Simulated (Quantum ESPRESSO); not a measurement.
A run of Quantum ESPRESSO 7.5 is set up as follows.

Contents of pw.in:

```
&CONTROL
  calculation = 'scf'
  prefix = 'pwscf'
  outdir = './tmp'
  pseudo_dir = './pseudo'
  tprnfor = .true.
  tstress = .true.
  disk_io = 'low'
/
&SYSTEM
  ibrav = 0
  nat = 2
  ntyp = 2
  ecutwfc = 60
  ecutrho = 440
  nbnd = 15
  occupations = 'smearing'
  smearing = 'fd'
  degauss = 0.00367493
/
&ELECTRONS
  conv_thr = 4d-10
  electron_maxstep = 120
  mixing_beta = 0.5
/
ATOMIC_SPECIES
Hf   178.4900 Hf-sp.oncvpsp.upf
S     32.0600 s_pbe_v1.4.uspp.F.UPF
CELL_PARAMETERS angstrom
   3.3851959966    0.0000000000    0.0000000000
  -1.6925979983    2.9316657298    0.0000000000
   0.0000000000    0.0000000000    3.4292359600
ATOMIC_POSITIONS crystal
Hf     0.0000000000    0.0000000000    0.0000000000
S      0.6666666667    0.3333333333    0.5000000000
K_POINTS automatic
9 9 8 0 0 0
```

pp_density.in

```
&INPUTPP
  prefix = 'pwscf'
  outdir = './tmp'
  filplot = 'density.dat'
  plot_num = 0
/
&PLOT
  nfile = 1
  filepp(1) = 'density.dat'
  iflag = 3
  output_format = 6
  fileout = 'density.cube'
/
```

The input pp_potential.in:

```
&INPUTPP
  prefix = 'pwscf'
  outdir = './tmp'
  filplot = 'potential.dat'
  plot_num = 11
/
&PLOT
  nfile = 1
  filepp(1) = 'potential.dat'
  iflag = 3
  output_format = 6
  fileout = 'potential.cube'
/
```

Potentials or basis: SSSP 1.3 efficiency PBE.

Run with:

```console
$ OMP_NUM_THREADS=1 pw.x -in pw.in > pw.out
$ OMP_NUM_THREADS=1 pp.x -in pp_density.in > pp_density.out
$ OMP_NUM_THREADS=1 pp.x -in pp_potential.in > pp_potential.out
```

Task: Estimate the band gap on the k mesh.

Result: None (metal or under the smearing width).

Task: Estimate the pressure.

Result: 2.3 GPa.

Stress tensor (GPa, compression positive):
```
2.02 0.00 0.00
0.00 2.02 0.00
0.00 0.00 2.84
```

Spin-orbit coupling is left out, which matters for the levels of Hf.

The PBE single point behind this (2 atoms in its input) took 21 s of wall time on one thread of Arm Neoverse V2. The host was shared with other jobs, which can slow a run.
